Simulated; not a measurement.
A run of the program is set up as follows.

File input.yaml:

```yaml
crystal:
  lattice:
    - [2.877, 0.0, 0.0]
    - [0.0, 2.877, 0.0]
    - [0.0, 0.0, 3.585]
  atoms:
    - { symbol: Pd, position: [0.5, 0.5, 0.5] }
    - { symbol: Mn, position: [0.0, 0.0, 0.0], spin: 4.0 }
hamiltonian:
  xc: pbe
  pseudopotentials: { kind: paw }
magnetization:
  spin_polarized: true
kpoints:
  mp_grid: { grid: [9, 9, 8] }
scf:
  occupations: { method: gaussian, width: 0.028 }
output:
  forces: true
  stress: true
  eigenvalues: true
```

Potentials or basis: built-in PAW.

The run is started by

```console
$ dft run input.yaml --threads 2 --pin off --max-ram 5632MiB --backend cpu --events-out ev --progress --plain --runs-dir out
```

(1) What does it give for the net moment?

(2) Predict the site moments.

(3) Predict the pressure.

(4) What does it give for the band gap on the k mesh?

## Answers

(1) 4.36 μB per cell.

(2) Pd +0.36; Mn +3.91 μB.

(3) 3.0 GPa.

(4) none (metal or under the smearing width).

Timing: the PBE single point behind this (2 atoms in its input) took 1.7 s on 2 threads of AMD EPYC 9R45 (Zen 5), with a peak memory of 0.44 GiB. The host was shared, and the program was a development build.
